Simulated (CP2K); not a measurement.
Al2O3:

```
Al O
1.0
     2.88432    0.00000    0.00000
     0.00000    4.99580    0.00000
    -1.44216   -2.49790    9.33675
Al O
4 6
Direct
  0.96652 0.91737 0.83761
  0.46652 0.41737 0.83761
  0.61652 0.56736 0.13759
  0.11652 0.06736 0.13759
  0.86116 0.22726 0.78595
  0.36116 0.72726 0.78595
  0.47232 0.17176 0.00827
  0.97232 0.67176 0.00827
  0.58348 0.94958 0.23058
  0.08348 0.44958 0.23058
```

The cell comes from a database or a generator and needn't be the stable form of this composition.

The cell isn't the ideal one: atoms moved 0.3 Å in one direction.

Base run:

```yaml
Program: CP2K 2026.2
Functional: PBE
Potentials_or_basis: all electrons (GAPW); pob-TZVP-rev2 basis
Density_cutoff: 6803 eV
k_mesh: 7 × 4 × 3
Occupations: fermi-dirac, width 0.05 eV
Spin: no spin polarisation
```

Its results: band gap on the k mesh 2.50 eV; pressure 9.2 GPa; largest force 8.574 eV/Å.

Question: The run is repeated on the same cell with these changes: potentials or basis from all electrons (GAPW); pob-TZVP-rev2 basis to all electrons (GAPW); pob-DZVP-rev2 basis; basis sets from Al pob-TZVP-rev2, O pob-TZVP-rev2 to Al pob-DZVP-rev2, O pob-DZVP-rev2. What comes out?

Answer: Band gap on the k mesh 2.63 eV; pressure 12.7 GPa; largest force 9.067 eV/Å.

Caveats: an odd mesh through Γ misses points on the zone boundary, where band edges often lie; the basis of atomic orbitals isn't converged, which shifts pressures, moduli and gaps; forces of over 1 eV/Å show positions far from the minimum, so gaps and moduli don't describe the material at rest.

Cost: of two timed runs behind this (inputs of 10 atoms), the shorter took 1.7 min of wall time and the longer 3 min, on one thread of Arm Neoverse V1. Launch command: `OMP_NUM_THREADS=1 cp2k.psmp -i al2o3_charges.inp -o al2o3_charges.out`. The hosts were shared with other jobs, which can slow a run.
